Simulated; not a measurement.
A (001) slab of Cu₂Sb (P4/nmm (No. 129)), 6 planes, outer planes CuSb (top) and CuSb (bottom), with 12 atoms (Cu8Sb4) in a surface cell of A = 15.663 Å², as cut from the bulk:

```yaml
crystal:
  lattice:
    - [3.95762, 0.00000, 0.00000]
    - [0.00000, 3.95762, 0.00000]
    - [0.00000, 0.00000, 24.69748]
  atoms:
    - { symbol: Sb, position: [0.00000, 0.50000, 0.30367] }
    - { symbol: Cu, position: [0.50000, 0.00000, 0.31307] }
    - { symbol: Cu, position: [0.00000, 0.00000, 0.37767] }
    - { symbol: Cu, position: [0.50000, 0.50000, 0.37767] }
    - { symbol: Cu, position: [0.00000, 0.50000, 0.44227] }
    - { symbol: Sb, position: [0.50000, 0.00000, 0.45167] }
    - { symbol: Sb, position: [0.00000, 0.50000, 0.54833] }
    - { symbol: Cu, position: [0.50000, 0.00000, 0.55773] }
    - { symbol: Cu, position: [0.00000, 0.00000, 0.62233] }
    - { symbol: Cu, position: [0.50000, 0.50000, 0.62233] }
    - { symbol: Cu, position: [0.00000, 0.50000, 0.68693] }
    - { symbol: Sb, position: [0.50000, 0.00000, 0.69633] }
```

All numbers below come from DFT PBEsol, scalar-relativistic, plane waves, PAW. Cutoff 420 eV; k points 9×9×1 on the computed 12-atom cell (Γ-centred); Gaussian smearing, width 0.10 eV; no spin polarisation. The cell repeats along c with a dipole correction in the vacuum.

Against the same 12 atoms in the bulk, the slab as cut lies 1.319 eV higher and the relaxed slab 1.241 eV higher.

**Question.** Work out the surface energy before and after relaxation.

**Answer.** The slab has two faces, so γ = (E_slab − N·E_bulk)/(2A), the mean of both. As cut: 1.319/(2 × 15.663) = 0.0421 eV/Å², and 1 eV/Å² = 16.02 J/m², so γ = 0.67 J/m². Relaxed: 1.241/(2 × 15.663) = 0.0396 eV/Å² = 0.63 J/m². Relaxation recovers 6 % of the cost of cutting.

**Question.** What is the ideal work of this cut, per area?

**Answer.** Griffith's ideal work is 2γ: 1.35 J/m² if the new faces stay rigid, 1.27 J/m² if they relax. Other cuts parallel to this plane can cost less. One thickness was run, 6 planes, so γ can still shift with it.

Wall-clock times, where recorded: PBEsol single point (2 runs, 6 to 12 atoms), 14 to 92 s each; PBEsol cell relaxation (6 atoms), 1.7 min; PBEsol relaxation (12 atoms), 6.6 min. They ran on one thread of Intel Xeon 6975P-C (Granite Rapids) or Intel Xeon Platinum 8488C (Sapphire Rapids), where recorded. The times give a sense of scale, and aren't a controlled comparison. Some hosts were shared, and the program was a development build.
